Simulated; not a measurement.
# SnSe2 (P-3m1): further runs

The runs below take SnSe2 through band structure, elastic constants, with PBEsol, RPBE.

Program: an electronic-structure code. These are calculated values, not measurements. Logs are shortened: lines on timing, memory, paths and dates and some standing lists are left out, and cuts for length are marked.

### Step 1. The crystal as given

It takes space group P-3m1 (No. 164, trigonal). The conventional cell has a = 3.811 Å, b = 3.811 Å, c = 6.136 Å, α = 90.00°, β = 90.00°, γ = 120.00°. Sn (site symmetry -3m) has 6 Se at 2.68 Å as nearest neighbours. Se (site symmetry 3m) has 3 Sn at 2.68 Å as nearest neighbours.

### Step 2. Band structure, PBEsol, spin-orbit coupling, no magnetisation

Contents of input.yaml:

```yaml
crystal:
  lattice:
    - [3.811, 0.0, 0.0]
    - [-1.9055, 3.3004228138, 0.0]
    - [0.0, 0.0, 6.136]
  atoms:
    - { symbol: Sn, position: [0.0, 0.0, 0.0] }
    - { symbol: Se, position: [0.6666666667, 0.3333333333, 0.751] }
    - { symbol: Se, position: [0.3333333333, 0.6666666667, 0.249] }
hamiltonian:
  xc: pbesol
  pseudopotentials: { kind: paw_fr }
magnetization:
  noncollinear: true
  spin_orbit: true
kpoints:
  mp_grid: { grid: [6, 6, 4] }
  band_path:
    path:
      - [[0.0, 0.0, 0.0], [0.5, 0.0, 0.0], [0.3333333333, 0.3333333333, 0.0], [0.0, 0.0, 0.0], [0.0, 0.0, 0.5], [0.5, 0.0, 0.5], [0.3333333333, 0.3333333333, 0.5], [0.0, 0.0, 0.5]]
      - [[0.5, 0.0, 0.5], [0.5, 0.0, 0.0]]
      - [[0.3333333333, 0.3333333333, 0.0], [0.3333333333, 0.3333333333, 0.5]]
    npoints: 14
scf:
  occupations: { method: fermi_dirac, width: 0.05 }
  n_extra_bands: 7
output:
  forces: true
  stress: true
  eigenvalues: true
  fatbands: true
```

Potentials or basis: built-in PAW.

Started as:

```bash
$ dft run input.yaml --threads 2 --pin off --max-ram 5632MiB --backend cpu --events-out ev --progress --plain --runs-dir out
```

Output:

```text
Warning: RAYON_NUM_THREADS=2 ignored (pool sized by the plan → 2); use --threads N
scf.n_extra_bands = 7 over 46 filled bands (N_el = 46.0): the run solves 53 bands
Engine: dft, x86_64-unknown-linux-gnu
Pseudopotentials: kind: paw_fr
Pseudopotential: Sn, paw_fr, valence charge 14, recommended cutoff 420 eV (normal), Sn.paw#standard-fr
Pseudopotential: Se, paw_fr, valence charge 16, recommended cutoff 420 eV (normal), Se.paw#standard-fr
Functional definition: PBEsol
  exchange = pbesol_x
  correlation = pbesol_c
non-collinear run that drives no moment, with spin-orbit: no starting moment large enough to seed its density (crystal.atoms[].spin), no starting occupations that ask for one, no magnetisation constraint and no magnetic field, so the semilocal B_xc is pinned to zero
Crystal: 3 atoms, lattice volume = 77.178 Å³
Basis set: ecut = 420 eV, 1485 PW (Γ), exchange–correlation on 54×54×90 points (8 copies of the dense FFT grid, shifted against one another)
Bands: 53, of which v1, the nominal top of the filled ones, is band 46 counted from 1 (45 counted from 0)
Symmetry: 12 space group operations + 12 with time reversal
Magnetic group: BNS 164.86 (UNI 1316), of the structure as read, at distance tolerance 4.3e-5 Å
k-points: 24 of 144
Projection manifold: j_resolved (fully-relativistic pseudo-atomic orbitals)
Non-local potential: Sn, projectors of the file, l = 0: 2, l = 1: 4, l = 2: 4, l = 3: 4
Non-local potential: Se, projectors of the file, l = 0: 2, l = 1: 4, l = 2: 6, l = 3: 2
PAW form: soft (Blöchl's): semilocal exchange-correlation on the pseudo side does not see the compensation charge
PAW frozen core: Sn, regenerated for the run's functional, and the local potential with it (the file was generated under x = pbe(κ = 0.804, μ = 0.2195149727645171), c = pbe(β = 0.06672455060314922))
PAW frozen core: Se, regenerated for the run's functional, and the local potential with it (the file was generated under x = pbe(κ = 0.804, μ = 0.2195149727645171), c = pbe(β = 0.06672455060314922))
PAW one-centre angular grid: Sn, 590 points (default); XC on 64 Gauss nodes
PAW one-centre angular grid: Se, 590 points (default); XC on 96 Gauss nodes
Initial density: superposition of atomic densities (chi_scale 0.1, normalization cell, long waves kept (reshape's long-wave potential 0.09 eV rms))
Initial wavefunctions: pseudopotential atomic-orbital guess
Functional: x = pbesol(κ = 0.804, μ = 0.12345679012345678), c = pbesol(β = 0.046)
SCF iter   1: F=—  HF=-16802.007516 eV  |F-HF|=—  |Δ(HF+E_count)|=         —  Δρ=3.39e-2  dr2=1.54e0  dr2_m=0.00e0 (ungated)  ethr=3.10e-3  |M|=0.00e0 ∫|m|=0.00e0 μB  |m|>n=0.0e0 m-floor=0.0e0 τ_xc=0.0e0  β_m=0.30  ⟨swp⟩=9.2  Hψ=6154  notcnv=0  defer=5
preconditioner: auto → Resta (q_TF=auto, 2.503 Å⁻¹)  ε∞=4.3  [insulator: Δε(μ)=0.537 eV  Ē_g=9.286 eV  σ=0.050 eV  W_gap=0.99  n_scr=22 (ndim 8)  ℏωp=16.9 eV  f_vac=0.045  D(μ)=0.01/eV (n_scr^D=0)  ε∞_Penn≈4.3]
spin=Noncollinear: Resta preconditioning applied to the charge; magnetization (m_x, m_y, m_z) channels mix plain (no charge-response kernel on spin).
SCF iter   2: F=—  HF=-16801.767756 eV  |F-HF|=—  |Δ(HF+E_count)|=   2.40e-1  Δρ=2.38e-2  dr2=6.55e-1  dr2_m=0.00e0 (ungated)  ethr=3.10e-3  |M|=0.00e0 ∫|m|=0.00e0 μB  |m|>n=0.0e0 m-floor=0.0e0 τ_xc=0.0e0  β_m=0.60  ⟨swp⟩=2.0  Hψ=1610  notcnv=0  defer=40
SCF iter   3: F=—  HF=-16801.584311 eV  |F-HF|=—  |Δ(HF+E_count)|=   1.83e-1  Δρ=4.70e-3  dr2=1.33e-2  dr2_m=0.00e0 (ungated)  ethr=1.42e-3  |M|=0.00e0 ∫|m|=0.00e0 μB  |m|>n=0.0e0 m-floor=0.0e0 τ_xc=0.0e0  β_m=0.68  ⟨swp⟩=3.0  Hψ=1701  notcnv=0  defer=40
SCF iter   4: F=—  HF=-16801.582626 eV  |F-HF|=—  |Δ(HF+E_count)|=   1.68e-3  Δρ=1.14e-3  dr2=1.39e-3  dr2_m=0.00e0 (ungated)  ethr=2.90e-5  |M|=0.00e0 ∫|m|=0.00e0 μB  |m|>n=0.0e0 m-floor=0.0e0 τ_xc=0.0e0  β_m=0.72  ⟨swp⟩=3.0  Hψ=2520  notcnv=0  defer=40
SCF iter   5: F=—  HF=-16801.583035 eV  |F-HF|=—  |Δ(HF+E_count)|=   4.09e-4  Δρ=4.54e-4  dr2=2.05e-4  dr2_m=0.00e0 (ungated)  ethr=3.03e-6  |M|=0.00e0 ∫|m|=0.00e0 μB  |m|>n=0.0e0 m-floor=0.0e0 τ_xc=0.0e0  β_m=0.86  ⟨swp⟩=2.2  Hψ=1728  notcnv=0  defer=40
SCF iter   6: F=—  HF=-16801.583242 eV  |F-HF|=—  |Δ(HF+E_count)|=   2.07e-4  Δρ=1.30e-4  dr2=1.50e-5  dr2_m=0.00e0 (ungated)  ethr=4.46e-7  |M|=0.00e0 ∫|m|=0.00e0 μB  |m|>n=0.0e0 m-floor=0.0e0 τ_xc=0.0e0  β_m=0.77  ⟨swp⟩=2.0  Hψ=2336  notcnv=0  defer=40
SCF iter   7: F=—  HF=-16801.583246 eV  |F-HF|=—  |Δ(HF+E_count)|=   4.45e-6  Δρ=4.84e-5  dr2=2.05e-6  dr2_m=0.00e0 (ungated)  ethr=3.27e-8  |M|=0.00e0 ∫|m|=0.00e0 μB  |m|>n=0.0e0 m-floor=0.0e0 τ_xc=0.0e0  β_m=0.89  ⟨swp⟩=2.0  Hψ=2363  notcnv=0  defer=40
SCF iter   8: F=—  HF=-16801.583251 eV  |F-HF|=—  |Δ(HF+E_count)|=   4.53e-6  Δρ=1.24e-5  dr2=2.62e-7  dr2_m=0.00e0 (ungated)  ethr=4.46e-9  |M|=0.00e0 ∫|m|=0.00e0 μB  |m|>n=0.0e0 m-floor=0.0e0 τ_xc=0.0e0  β_m=0.94  ⟨swp⟩=2.0  Hψ=1618  notcnv=0  defer=40
SCF iter   9: F=-16801.583251 eV  HF=-16801.583251 eV  |F-HF|=2.22e-8  |Δ(HF+E_count)|=   4.24e-7  Δρ=3.38e-6  dr2=1.52e-8  dr2_m=0.00e0 (ungated)  ethr=2.17e-10  |M|=0.00e0 ∫|m|=0.00e0 μB  |m|>n=0.0e0 m-floor=0.0e0 τ_xc=0.0e0  ⟨swp⟩=10.8  Hψ=5054  notcnv=0
SCF 1 converged in 9 iterations: F = -16801.583251 eV  dr2 = 1.52e-8
NSCF: frozen V_eff on 129 k-points
SCF converged after 9 iterations
Magnetization: |M| = 0.0000 μB,  M = (+0.0000, +0.0000, +0.0000) μB
Absolute magnetization: 0.0000 μB (∫|m|)
  site 0: m = (+0.0000, +0.0000, +0.0000) μB, |m| = 0.0000 μB  (R = 1.10 Å)
  site 1: m = (+0.0000, +0.0000, +0.0000) μB, |m| = 0.0000 μB  (R = 1.10 Å)
  site 2: m = (+0.0000, +0.0000, +0.0000) μB, |m| = 0.0000 μB  (R = 1.10 Å)
Free energy (F): -16801.583251 eV
Harris-Foulkes:  -16801.583251 eV  (|F-HF|=2.22e-8)
Internal energy: -16801.583178 eV  (E = F + TS)
E sigma→0 (E₀):  -16801.583215 eV
Entropy (-TS):   -0.000073 eV (-0.024 meV/atom)
Fermi energy:    8.402659 eV
--- Per-component energies (eV) ---
  E_band       = -863.555145
  E_kinetic    = 427.027322
  E_local      = -6108.570815  (includes V_loc(G=0)·N_el)
  E_nonlocal   = -1213.861283
  E_hartree    = 3125.746504
  E_xc         = -585.560910
  E_vxc        = -292.794769  (∫ρ·V_xc dr)
  E_paw        = -7808.480651  (= ΣΔE_a)
  E_vpaw       = 73.150765  (= ΣTr[D̂ρ^β])
  E_aug_tail   = -0.001232  (compensation charges beyond the density's cutoff)
  E_ewald      = -4640.194622
  E_core_change = 2.312508  (= ΣΔE_core)
  E_smearing   = -0.000073  (= −TS)
  E_closure    = 0.000000  (closes the sum)
  Σ components = -16801.583251   (vs F -16801.583251, Δ=0.00e0)
--- Forces (eV/Å), atoms counted from 1 ---
  atom   1  Sn     0.00000000     0.00000000     0.00000000
  atom   2  Se    -0.00000000    -0.00000000    -0.59327170
  atom   3  Se     0.00000000     0.00000000     0.59327170
  max |Σ_I F_I| component: 1.11e-16 eV/Å
--- Stress (GPa, compression-positive) ---
        2.014641       0.000000      -0.000000
        0.000000       2.014641      -0.000000
       -0.000000       0.000000       3.690503
  P = ⅓ Tr σ = 2.5733 GPa (25.733 kbar)
--- Band table (eV; the first three rows and the last of 24) ---
  k-point 0: bands = ["-39.3758", "-39.3758", "-39.3756", "-39.3756", "-39.3431", "-39.3431", "-39.3427", "-39.3427", "-38.4884", "-38.4884", "-38.4883", "-38.4883", "-38.4609", "-38.4609", "-38.4603", "-38.4603", "-38.4461", "-38.4461", "-38.4457", "-38.4457", "-13.7700", "-13.7700", "-13.7513", "-13.7513", "-12.7490", "-12.7490", "-12.7191", "-12.7191", "-12.7067", "-12.7067", "-6.0297", "-6.0297", "-4.2413", "-4.2413", "1.8830", "1.8830", "7.0477", "7.0477", "7.4604", "7.4604", "7.4664", "7.4664", "7.7359", "7.7359", "8.0485", "8.0485", "9.0088", "9.0088", "10.7987", "10.7987", "12.3724", "12.3724", "12.7930"]
  k-point 1: bands = ["-39.3758", "-39.3758", "-39.3756", "-39.3756", "-39.3431", "-39.3431", "-39.3428", "-39.3428", "-38.4884", "-38.4884", "-38.4883", "-38.4883", "-38.4608", "-38.4608", "-38.4604", "-38.4604", "-38.4460", "-38.4460", "-38.4457", "-38.4457", "-13.7700", "-13.7700", "-13.7512", "-13.7512", "-12.7490", "-12.7490", "-12.7191", "-12.7191", "-12.7067", "-12.7067", "-5.9513", "-5.9513", "-4.4071", "-4.4071", "2.2923", "2.2923", "6.6892", "6.6892", "7.1702", "7.1702", "7.4112", "7.4112", "7.5430", "7.5430", "7.8224", "7.8224", "9.8896", "9.8896", "10.8039", "10.8039", "12.2406", "12.2406", "12.6478"]
  k-point 2: bands = ["-39.3757", "-39.3757", "-39.3757", "-39.3757", "-39.3430", "-39.3430", "-39.3428", "-39.3428", "-38.4884", "-38.4884", "-38.4883", "-38.4883", "-38.4607", "-38.4607", "-38.4605", "-38.4605", "-38.4459", "-38.4459", "-38.4458", "-38.4458", "-13.7700", "-13.7700", "-13.7512", "-13.7512", "-12.7490", "-12.7490", "-12.7192", "-12.7192", "-12.7066", "-12.7066", "-5.8569", "-5.8569", "-4.5836", "-4.5836", "2.8125", "2.8125", "5.8781", "5.8781", "7.0549", "7.0549", "7.3733", "7.3733", "7.6140", "7.6140", "7.8926", "7.8926", "10.4038", "10.4038", "10.7618", "10.7618", "12.1157", "12.1157", "12.5113"]
  k-point 23: bands = ["-39.3755", "-39.3755", "-39.3754", "-39.3754", "-39.3429", "-39.3429", "-39.3429", "-39.3429", "-38.4880", "-38.4880", "-38.4879", "-38.4879", "-38.4607", "-38.4607", "-38.4606", "-38.4606", "-38.4457", "-38.4457", "-38.4457", "-38.4457", "-13.7634", "-13.7634", "-13.7603", "-13.7603", "-12.7480", "-12.7480", "-12.7405", "-12.7405", "-12.6891", "-12.6891", "-3.8769", "-3.8769", "-3.8632", "-3.8632", "0.5269", "0.5269", "3.7268", "3.7268", "3.7322", "3.7322", "4.2317", "4.2317", "7.5729", "7.5729", "7.6644", "7.6644", "10.5154", "10.5154", "12.5473", "12.5473", "12.7355", "12.7355", "14.1689"]
```

Wall time 92 s (2 threads of Intel Xeon at 2.50GHz (Skylake/Cascade Lake), shared host); peak memory 0.82 GiB.

What came out:

```yaml
Free_energy: -16801.5833 eV
Pressure: 2.6 GPa
Largest_force: 0.593 eV/Å
Band_gap_on_the_k_mesh: 0.70 eV, indirect (least direct gap 0.96 eV)
Band_gap_along_the_path: 0.63 eV, indirect (least direct gap 0.96 eV)
```

Forces in eV/Å, atoms in the order of the input:
```
Sn   0.000  0.000  0.000
Se   0.000  0.000 -0.593
Se   0.000  0.000  0.593
```

Levels at the corners of the path, in eV from the valence-band top:
```
point  band 43  band 44  band 45  band 46  band 47  band 48  band 49  band 50
    Γ    -0.33    -0.33    -0.02    -0.02     0.94     0.94     2.73     2.73
    M    -1.33    -1.33    -0.37    -0.37     1.04     1.04     3.60     3.60
    K    -1.65    -1.65    -1.60    -1.60     1.29     1.29     6.41     6.41
    Γ    -0.33    -0.33    -0.02    -0.02     0.94     0.94     2.73     2.73
    A    -0.46    -0.46    -0.18    -0.18     2.33     2.33     2.69     2.69
    L    -1.01    -1.01    -0.71    -0.71     0.75     0.75     4.07     4.07
    H    -0.50    -0.50    -0.41    -0.41     2.45     2.45     4.48     4.48
    A    -0.46    -0.46    -0.18    -0.18     2.33     2.33     2.69     2.69
    L    -1.01    -1.01    -0.71    -0.71     0.75     0.75     4.07     4.07
    M    -1.33    -1.33    -0.37    -0.37     1.04     1.04     3.60     3.60
    K    -1.65    -1.65    -1.60    -1.60     1.29     1.29     6.41     6.41
    H    -0.50    -0.50    -0.41    -0.41     2.45     2.45     4.48     4.48
```

Caveat: the k mesh misses the band edges, so the gap on the mesh is wider than the one along the path; this functional lacks dispersion, which binds the layers, so the pressure and a relaxed spacing across them are unreliable; the PAW data sets come from PBE, with cores solved anew for the run's functional, which leaves a small shift of forces and pressure.

(Part 1 of 2 ends here.)
